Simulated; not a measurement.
## MnO: the effect of functional

MnO:

```
Mn O
1.0
     0.00000    2.23864    2.23864
     2.23864    0.00000    2.23864
     2.23864    2.23864    0.00000
Mn O
1 1
Direct
  0.00000 0.00000 0.00000
  0.50000 0.50000 0.50000
```

The cell is a database's computed one.

The cell isn't the ideal one: volume scaled by 1.02.

Alike in all runs:

```yaml
Program: an electronic-structure code
Task: single point
Potentials_or_basis: all-electron LAPW, scalar-relativistic
Basis_error_allowed: 0.001 eV/atom
k_mesh: 10 × 10 × 10
Occupations: fermi-dirac, width 0.05 eV
Spin: collinear spin, ferromagnetic start
Starting_moments: "[4.0, 0.0] μB"
```

| functional | cutoff | pressure (GPa) | moment (μB) |
| --- | --- | --- | --- |
| LDA | 319 eV (chosen from the basis error) | -17.7 | 4.67 |
| PBEsol | 319 eV (chosen from the basis error) | ? | ? |
| r2SCAN | 320 eV (chosen from the basis error) | -3.1 | 5.00 |

Question: What does the run with functional PBEsol give?

Answer: Pressure -9.2 GPa; moment 4.80 μB.

Caveats: a cell with one magnetic atom can't hold antiferromagnetic order, which such compounds often take.

Wall time of the runs with 2 atoms in the input: PBEsol single point, 7.9 s on 2 threads of Arm Neoverse V2; LDA single point, 15 s on 2 threads of Arm Neoverse N1; r2SCAN single point, 33 s on 2 threads of Arm Neoverse N1. This isn't a like-for-like benchmark. The hosts were shared, so the times are rough. The program was a development build.
